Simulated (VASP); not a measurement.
Input of a VASP 6.6.1 run:

File INCAR:

```
ALGO = Fast
EDIFF = 1E-6
ENCUT = 520
GGA = PS
ISIF = 2
ISMEAR = 0
LASPH = T
LCHARG = F
LREAL = F
LWAVE = F
NBANDS = 15
NELM = 80
PREC = Accurate
SIGMA = 0.05
```

Contents of KPOINTS:

```
k-points
0
Gamma
  8 8 8
```

The input POSCAR:

```
SrO
1.0
    0.0000000000      2.8846481840      2.0394462661
    2.8846481840      0.0000000000      2.0394462661
    2.8846481840      2.8846481840      0.0000000000
Sr O
1 1
Direct
    0.0000000000      0.0000000000      0.0000000000
    0.5000000000      0.5000000000      0.5000000000
```

Potentials or basis: VASP PAW PBE potentials, release 64 (Sr_sv, O).

Run with:

```sh
$ cat potpaw_PBE.64/Sr_sv/POTCAR potpaw_PBE.64/O/POTCAR > POTCAR
$ mpirun -np 1 vasp_std > vasp.out
```

Q: What does it give for the pressure?

A: 34.4 GPa.

Q: Estimate the band gap on the k mesh.

A: None (metal or under the smearing width).

Stress tensor (GPa, compression positive):
```
 -4.99   0.00   0.00
  0.00  -4.99   0.00
  0.00   0.00 113.12
```

Caveat: the pressure on the cell as given is tens of GPa; the PAW data sets were made with another functional, which shifts forces and pressure a little.

Cost: the PBEsol single point behind this (2 atoms in its input) took 57 s (wall time) on one MPI rank of Intel Xeon Platinum 8488C (Sapphire Rapids). The host was shared with other jobs, which can slow a run.
